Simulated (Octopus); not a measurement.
The system is HfS.

```xyz
2
Lattice="3.3852 0.0000 0.0000 -1.6926 2.9317 0.0000 0.0000 0.0000 3.4292" Properties=species:S:1:pos:R:3 pbc="T T T"
Hf    0.0000    0.0000    0.0000
S     1.6926    0.9772    1.7146
```

The cell comes from a database or a generator and needn't be the stable form of this composition.

```yaml
Program: Octopus 16.4
Task: single point
Functional: PBE
Potentials_or_basis: pseudodojo_pbe (PseudoDojo 0.5, PBE)
Grid_spacing: 0.147 × 0.147 × 0.149 Å
k_mesh: 9 × 9 × 8
Occupations: fermi-dirac, width 0.05 eV
Spin: no spin polarisation
```

On this cell: largest force under 0.003 eV/Å; band gap on the k mesh none (metal or under the smearing width).

The same run follows on a disturbed copy (atoms moved at random, drawn with an rms of 0.05 Å):

```
Hf S
1.0
     3.38520    0.00000    0.00000
    -1.69260    2.93167    0.00000
     0.00000    0.00000    3.42924
Hf S
1 1
Direct
  0.99464 0.00236 0.00600
  0.66483 0.33717 0.51392
```

Question: What does the disturbed cell give?

Answer: The energy (extrapolated to zero smearing) moves by +1.7 meV/atom; largest force 0.274 eV/Å; band gap on the k mesh none (metal or under the smearing width).

Forces in eV/Å, atoms in the order of the input:
```
Hf   0.093  0.043  0.254
S   -0.093 -0.043 -0.254
```

Run times: of two timed runs behind this (PBE single point; inputs of 2 atoms), the shorter took 4 min of wall time and the longer 20 min, on one thread of Arm Neoverse V2. Launch command: `OMP_NUM_THREADS=1 octopus > out.log`. The hosts were shared with other jobs, which can slow a run.
